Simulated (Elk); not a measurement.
# Core levels of Ce

```
Ce
1.0
     3.65000    0.00000    0.00000
    -1.82500    3.16099    0.00000
     0.00000    0.00000    5.96000
Ce
2
Direct
  0.33333 0.66667 0.25000
  0.66667 0.33333 0.75000
```

Atom numbers follow the list: Ce1, Ce2.

The cell comes from COD entry 9008491, which wasn't checked; take it as a given geometry.

Where the f shell is localised, expect the real compound to differ from this run without U.

Runs of this kind can end on a higher state of the open shell or of the magnetic order, so this needn't be the ground state of the method.

Level of theory: DFT, PBE, all-electron APW+lo, Dirac cores, scalar-relativistic bands (Elk 11.2.3 with local patches).

Numerical set-up: a Γ-centred 10×10×6 k mesh, Fermi–Dirac smearing of 0.0544 eV, R·Kmax = 8 on the mean sphere radius, lmax = 10, spin-polarised from start moments Ce1 up, Ce2 up, ending with a cell moment of 1.90 μB; no run of a second program bears this one out, and levels, gaps and moments can depend on Elk's basis and start.

Levels are Kohn–Sham eigenvalues in eV below the Fermi level. Cores are solved by the Dirac equation on point nuclei, without Breit or QED terms; the bands are scalar-relativistic. These are initial-state values: measured binding energies are usually larger (except deep s levels of the heaviest atoms), while splittings and shifts carry over better.

Ce1 (sphere radius 2.80 bohr, 55.73 e inside): 1s 40230.4, 2s 6433.9, 2p1/2 6073.8, 2p3/2 5627.2, 3s 1380.89, 3p1/2 1228.52, 3p3/2 1140.75, 3d3/2 874.48, 3d5/2 855.64, 4s 274.72, 4p1/2 218.12, 4p3/2 199.26, 4d3/2 106.37, 4d5/2 103.07

(1) What are the spin–orbit splittings of the core shells of Ce1?

## Answers

(1) 2p 446.6 eV, 3p 87.8 eV, 3d 18.8 eV, 4p 18.9 eV, 4d 3.3 eV.

The Elk run behind this (2 atoms in its input) needed 7.4 min of wall time on one thread (processor not recorded).
